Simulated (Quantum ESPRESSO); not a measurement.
Runs of Quantum ESPRESSO 7.5 on AlAs. The structure is cubic, space group F-43m (No. 216). Conventional cell: a = 5.661 Å, b = 5.661 Å, c = 5.661 Å, α = 90.00°, β = 90.00°, γ = 90.00°. As (site symmetry -43m) has 4 Al at 2.45 Å as nearest neighbours. Around Al (site symmetry -43m) lie 4 As at 2.45 Å. 

| level | potentials or basis | cutoff (eV) | form of the LDA correlation | pressure (GPa) |
| --- | --- | --- | --- | --- |
| PBEsol | PseudoDojo 0.4.1 SR PBEsol standard | 1143 | - | (b) |
| PBE | PseudoDojo 0.4.1 SR PBE standard | 1143 | - | (a) |
| LDA | PseudoDojo 0.4.1 SR LDA standard | 1088 | PW92 | -1.5 |
| BLYP | PseudoDojo 0.4.1 SR PBE standard | 1143 | - | 5.1 |
| AM05 | PseudoDojo 0.4.1 SR PBE standard | 1143 | - | 0.8 |
| WC | PseudoDojo 0.4.1 SR PBE standard | 1143 | - | 0.7 |

Alike in all rows: task dielectric tensor; no spin polarisation; cell as given; k mesh 6 × 6 × 6, shifted; smearing fermi-dirac 0.05 eV.

Estimate the missing entries.

(a) 2.6; (b) 0.5.

Caveats: the potentials were made for another functional, which shifts forces and pressure (some runs); the cell is more than 3 GPa from zero pressure, which shifts response properties (some runs).

Timing: 6 timed runs behind this (inputs of 2 atoms) took 12 to 14 min of wall time each (median 13 min), on one thread of Intel Xeon at 2.5 GHz (Skylake/Cascade Lake). The hosts were shared, so the times are rough.
